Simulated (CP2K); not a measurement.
Runs of CP2K 2026.2 on ScS. Symmetry: Fm-3m, No. 225, cubic system. Conventional cell: a = 5.166 Å, b = 5.166 Å, c = 5.166 Å, α = 90.00°, β = 90.00°, γ = 90.00°. Around Sc (site symmetry m-3m) lie 6 S at 2.58 Å. S (site symmetry m-3m) is surrounded by 6 Sc at 2.58 Å. 

| level | cutoff of the non-local correlation (Ry) | gap on the mesh (eV) | pressure (GPa) |
| --- | --- | --- | --- |
| PBE | - | none | 2.9 |
| optB88-vdW | 300 | none | (a) |
| BEEF-vdW | 300 | none | 3.6 |
| WC | - | none | -0.8 |
| LDA | - | none | (b) |
| PBEsol | - | none | -1.0 |
| TASK | - | none | 10.6 |

Alike in all rows: task atomic charges; potentials or basis POTENTIAL_UZH Sc GTH-PBE-q11, S GTH-PBE-q6; TZVP-MOLOPT-PBE-GTH basis; no spin polarisation; cell as given; k mesh 9 × 9 × 9; smearing fermi-dirac 0.05 eV.

**Question.** Fill in the values left out.

**Answer.** (a) 2.8; (b) -3.5.

Caveats: the basis of atomic orbitals isn't converged, which shifts pressures, moduli and gaps; the potentials were made for another functional, which shifts forces and pressure (some runs).

A gap of «none» marks a metal or a gap under the smearing width.

Timing: 7 timed runs behind this (inputs of 2 atoms) took 55 s to 2.5 min of wall time each (median 57 s), on one thread of Arm Neoverse V2. Launch command: `OMP_NUM_THREADS=1 cp2k.psmp -i scs_charges.inp -o scs_charges.out`. The hosts were shared with other jobs.
